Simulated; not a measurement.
Runs of the program on TaSe2. Symmetry: P-3m1, No. 164, trigonal system. Conventional cell: a = 3.510 Å, b = 3.510 Å, c = 6.600 Å, α = 90.00°, β = 90.00°, γ = 120.00°. Ta (site symmetry -3m) has 6 Se at 2.60 Å as nearest neighbours. Around Se (site symmetry 3m) lie 3 Ta at 2.60 Å. The cell is a database's computed one.

| task | level | cell | smearing | gap on the mesh (eV) | pressure (GPa) | relaxed volume (Å³/atom) | largest force (eV/Å) |
| --- | --- | --- | --- | --- | --- | --- | --- |
| relaxation of cell and atoms | PBE+D3(BJ) | relaxed | fermi-dirac 0.05 eV | - | 0.0 | 20.98 | - |
| single point | PBE | as given | gaussian 0.021 eV | none | 1.2 | - | 0.31 |
| single point | PBE | as given | gaussian 0.022 eV | none | 1.2 | - | 0.31 |
| relaxation of cell and atoms | PBE+D4 | relaxed | fermi-dirac 0.05 eV | - | 0.0 | (a) | - |
| single point | PBE | as given | gaussian 0.025 eV | none | 1.2 | - | 0.31 |

Alike in all rows: potentials or basis built-in PAW; no spin polarisation; k mesh 9 × 9 × 4; cutoff (eV) 420.

Q: Estimate the missing entries.

A: (a) 21.43.

Caveats: this functional lacks dispersion, which binds the layers, so the pressure and a relaxed spacing across them are unreliable (some runs); the plane-wave basis is chosen anew once the cell has moved, so the energies of steps on either side of that aren't comparable (some runs).

A k mesh can miss the band edges, and the runs leave out spin-orbit coupling on Se, Ta.

A gap of «none» marks a metal or a gap under the smearing width.

Wall time of the runs with 3 atoms in the input: PBE single point (3 runs), 2.8 to 3.9 s each on 2 threads of Intel Xeon at 2.7 GHz; PBE+D3(BJ) cell relaxation, 14 s on 2 threads of Intel Xeon Platinum 8175M (Skylake/Cascade Lake); PBE+D4 cell relaxation, 15 s on 2 threads of Intel Xeon Platinum 8175M (Skylake/Cascade Lake). Each time covers all that its run computed. The hosts were shared with other jobs. The program was a development build.
